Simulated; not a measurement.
**Which of these structures of Sn lies lowest?**

These are results of DFT, r2SCAN, all-electron LAPW, scalar-relativistic, not measurements.

Each cell is taken as listed (from a database or a relaxation; residual pressures are under 0.6 GPa and forces under 0.08 eV/Å), on meshes of about 0.2 Å⁻¹ spacing; energies are extrapolated to zero smearing, with no zero-point or thermal terms. Other structures, the observed one among them, may be missing from this set and lie lower. No run is spin-polarised.

Spin–orbit coupling is left out, though it moves levels of the heavy atoms by tenths of an eV or more.

Task: Order the structures by energy per atom, lowest first, and give the differences.
A.
```
Sn
1.0
     0.00000    3.28499    3.28499
     3.28499    0.00000    3.28499
     3.28499    3.28499    0.00000
Sn
2
Direct
  0.50000 0.50000 0.50000
  0.75000 0.75000 0.75000
```
(MP-relaxed cell mp-117; 9×9×9 mesh on the primitive cell, smearing 0.08 eV, P = 0.0 GPa)
B.
Space group I4/mmm (No. 139). a = 4.058 Å, b = 4.058 Å, c = 3.322 Å, α = 90.00°, β = 90.00°, γ = 90.00°
```json
{"atom": "Sn", "site": "2a", "symmetry": "4/mmm", "x": "0.0000", "y": "0.0000", "z": "0.0000"}
```
(MP-relaxed cell mp-55; 16×16×16 mesh on the primitive cell, smearing 0.05 eV, P = -0.3 GPa)
C.
Space group Im-3m (No. 229). a = 3.789 Å, b = 3.789 Å, c = 3.789 Å, α = 90.00°, β = 90.00°, γ = 90.00°
```tsv
atom	site	symmetry	x	y	z
Sn	2a	m-3m	0.0000	0.0000	0.0000
```
(MP-relaxed cell mp-7162; 14×14×14 mesh on the primitive cell, smearing 0.08 eV, P = -0.5 GPa)
D.
```cif
data_structure
_symmetry_space_group_name_H-M 'I4_1/amd:1'
_symmetry_Int_Tables_number 141
_cell_length_a 5.8803
_cell_length_b 5.8803
_cell_length_c 3.1986
_cell_angle_alpha 90.000
_cell_angle_beta 90.000
_cell_angle_gamma 90.000
_cell_volume 110.60
loop_
_atom_site_label
_atom_site_type_symbol
_atom_site_symmetry_multiplicity
_atom_site_Wyckoff_symbol
_atom_site_fract_x
_atom_site_fract_y
_atom_site_fract_z
_atom_site_occupancy
Sn1 Sn 4 a 0.00000 0.50000 0.25000 1
```
(MP-relaxed cell mp-84; 12×12×12 mesh on the primitive cell, smearing 0.05 eV, P = -0.1 GPa)

Result: A (0 meV/atom), D (122 meV/atom), B (228 meV/atom), C (240 meV/atom).

Time and hardware: 4 timed runs behind this took 14 to 88 s of wall time each, on one thread of Arm Neoverse V1 (where recorded). Launch command of the longest: `dft run input.yaml --threads 1 --pin off --max-ram 2048MiB --backend cpu --events-out ev --progress --plain --runs-dir out`. Some hosts were shared with other jobs. The program was a development build.
